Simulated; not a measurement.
Spin-resolved density of states of CrB2 (P6/mmm)

The geometry is a structure as deposited in COD, held fixed and not relaxed.

Settings: LDA, 13×13×11 k mesh, Fermi–Dirac smearing of 0.03 eV. LAPW is all-electron LAPW. Site moments are integrated in spheres about the atoms.

The run was typed so:

```yaml
crystal:
  lattice:
    - [2.97, 0.0, 0.0]
    - [-1.485, 2.5720954492, 0.0]
    - [0.0, 0.0, 3.07]
  atoms:
    - { symbol: Cr, position: [0.0, 0.0, 0.0], spin: 0.8 }
    - { symbol: B, position: [0.3333333333, 0.6666666667, 0.5] }
    - { symbol: B, position: [0.6666666667, 0.3333333333, 0.5] }
magnetization:
  spin_polarized: true
kpoints:
  mp_grid: { grid: [13, 13, 11] }
scf:
  occupations: { method: fermi_dirac, width: 0.03 }
  lower_state_search: "off"
hamiltonian:
  xc: lda
  pseudopotentials: { kind: all_electron, lapw: { basis_error: 0.001 } }
output:
  forces: true
  stress: true
  eigenvalues: false
  populations: true
  dos: { projected: true, de: 0.1, e_range: [-8, 5] }
```

Command: `dft run input.yaml --threads 2 --pin off --max-ram 6144MiB --backend cpu --events-out ev --progress --plain --runs-dir out`

Density of states, smoothed by a Gaussian of 0.15 eV:

```tsv
E − E_F (eV)	majority (states/eV/cell)	minority (states/eV/cell)
-7.00	0.42	0.39
-6.60	0.39	0.40
-6.20	0.49	0.43
-5.80	0.54	0.52
-5.40	0.65	0.58
-5.00	0.75	0.68
-4.60	0.81	0.74
-4.20	1.12	0.84
-3.80	0.95	1.05
-3.40	0.63	0.69
-3.00	0.58	0.49
-2.60	0.52	0.50
-2.20	0.35	0.50
-1.80	0.15	0.39
-1.40	0.42	0.19
-1.00	0.66	0.23
-0.60	0.82	0.53
-0.20	1.58	0.67
0.20	1.64	0.67
0.60	0.87	1.25
1.00	0.77	2.01
1.40	0.83	1.22
1.80	0.63	0.89
2.20	0.65	0.66
2.60	0.42	0.58
3.00	0.31	0.61
3.40	0.39	0.34
3.80	0.31	0.38
4.20	0.28	0.33
```

**Question.** What spin moment does the cell carry?

**Answer.** 0.87 μB. Site moments (μB): Cr1 0.85, B2 -0.01, B3 -0.01.

**Question.** How large is the spin polarisation of the states at the Fermi level?

**Answer.** (N↑ − N↓)/(N↑ + N↓) = +48 %, from 1.71 and 0.61 states/eV; these are averaged over the run's smearing, not the smoothing of the table, and they move with the mesh.

Löwdin populations of d and f shells (filled inner shells left out):

```json
{"shell": "Cr1 3d", "up": "3.01", "down": "2.13"}
```

Further occupied bands lie below the window, the nearest with its top at -9.4 eV.

The runs typed with the search for lower states off end where their start leads. The magnetic state is the one that this cell and start allow. It needn't be the compound's measured order, which may need a larger cell or be absent.

Run time: the run behind this (3 atoms in its input) took 29 s on 2 threads of Arm Neoverse V1, with a peak memory of 0.56 GiB. The host was shared, so the time is rough. The program was a development build.
